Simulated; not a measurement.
## Pressure against volume: YSe

```
Y Se
1.0
     0.00000    2.87500    2.87500
     2.87500    0.00000    2.87500
     2.87500    2.87500    0.00000
Y Se
1 1
Direct
  0.00000 0.00000 0.00000
  0.50000 0.50000 0.50000
```

The cell is COD entry 1527462, as deposited and not checked against the literature; nothing was relaxed.

Spin polarisation is left out, and whether a magnetic state lies lower isn't shown here.

Methods: DFT, PBE, all-electron LAPW, scalar-relativistic; DFT, PBE, PAW with the program's default frozen-core files, scalar-relativistic.

For LAPW: a Γ-centred 7×7×7 k mesh, Fermi–Dirac smearing of 0.03 eV, basis error target 0.25 meV/atom, no spin polarisation. PAW takes a cutoff of 420 eV at this cell. The runs share mesh, smearing and spin set-up. Plane-wave (PAW) pressures include the program's estimate of the Pulay term.

The cell above is scaled evenly, with fractional coordinates and shape held.

```csv
V/V(cell),V (Å³/atom),"P, LAPW (GPa)","P, PAW (GPa)","free energy over the lowest listed, PAW (meV/atom)"
0.9405,22.350,6.63,6.63,31.8
0.9700,23.051,3.55,3.56,9.7
1.0000,23.764,0.89,0.89,0.0
1.0300,24.477,-1.39,-1.39,1.3
1.0600,25.189,-3.32,-3.32,11.8
```

Task: What do Birch–Murnaghan fits to the pressures give?

Result: LAPW: V0 = 24.03 Å³/atom, B0 = 78 GPa, B0′ = 4.4; PAW: V0 = 24.03 Å³/atom, B0 = 78 GPa, B0′ = 4.4.

PAW's V0 lies 0.00 % from the all-electron value and its B0 0.0 %. Symmetry fixes shape and coordinates here, so this is the relaxed modulus.

Run times: 10 timed runs behind this (inputs of 2 atoms) took 2.5 to 14 s of wall time each (median 6.6 s), on one thread (processor not recorded). The program was a development build.
